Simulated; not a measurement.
## Co2Ge: single point with PBEsol

The system is Co2Ge.

```
CELL_PARAMETERS angstrom
4.00528 0.00000 0.00000
-2.00264 3.46867 0.00000
0.00000 0.00000 5.01505
ATOMIC_POSITIONS crystal
Ge 0.66667 0.33333 0.75000
Ge 0.33333 0.66667 0.25000
Co 0.33333 0.66667 0.75000
Co 0.00000 0.00000 0.00000
Co 0.00000 0.00000 0.50000
Co 0.66667 0.33333 0.25000
```

The cell is a database's computed one.

- Program: an electronic-structure code
- Task: single point
- Functional: PBEsol
- Potentials or basis: built-in PAW
- Cutoff: 420 eV (not typed: the program's choice for these potentials)
- k mesh: 8 × 8 × 6
- Occupations: fermi-dirac, width 0.05 eV
- Spin: collinear spin, ferromagnetic start
- Starting moments: [0.0, 0.0, 2.0, 2.0, 2.0, 2.0] μB

| Item | Value |
| --- | --- |
| Pressure | -9.5 GPa |
| Band gap on the k mesh | none (metal or under the smearing width) |
| Net moment | 0.00 μB per cell |
| Absolute moment | 0.00 μB per cell |

Stress tensor (GPa, compression positive):
```
-9.72  0.00  0.00
 0.00 -9.72  0.00
 0.00  0.00 -8.96
```

Levels at points of the mesh, in eV from the Fermi level:
Spin up:
```tsv
k point	band 46	band 47	band 48	band 49	band 50	band 51
(0.00, 0.00, 0.00)	-0.17	0.30	0.30	0.96	2.76	3.43
(0.00, 0.00, -0.50)	-0.28	-0.28	-0.28	2.06	2.06	4.02
(0.00, -0.50, 0.00)	-0.46	-0.44	-0.30	-0.14	0.22	0.32
(0.00, -0.50, -0.50)	-0.70	-0.35	-0.35	0.01	0.01	1.75
```
Spin down:
```csv
k point,band 44,band 45,band 46,band 47,band 48,band 49,band 50,band 51,band 52,band 53
"(0.00, 0.00, 0.00)",-0.36,-0.36,-0.17,0.30,0.30,0.96,2.76,3.43,3.58,3.58
"(0.00, 0.00, -0.50)",-0.47,-0.28,-0.28,-0.28,-0.28,2.06,2.06,4.02,4.02,4.02
"(0.00, -0.50, 0.00)",-0.62,-0.56,-0.46,-0.44,-0.30,-0.14,0.22,0.32,1.59,2.57
"(0.00, -0.50, -0.50)",-0.75,-0.70,-0.70,-0.35,-0.35,0.01,0.01,1.75,1.75,3.35
```

It took 22 s on 2 threads of AMD EPYC 7R43 64-Core Processor (Zen 3), with other jobs on the host, peak memory 0.67 GiB.

Caveat: the starting moments collapsed, and a magnetic state may lie lower; the PAW data sets come from PBE, with cores solved anew for the run's functional, which leaves a small shift of forces and pressure; the starting moments weren't kept.
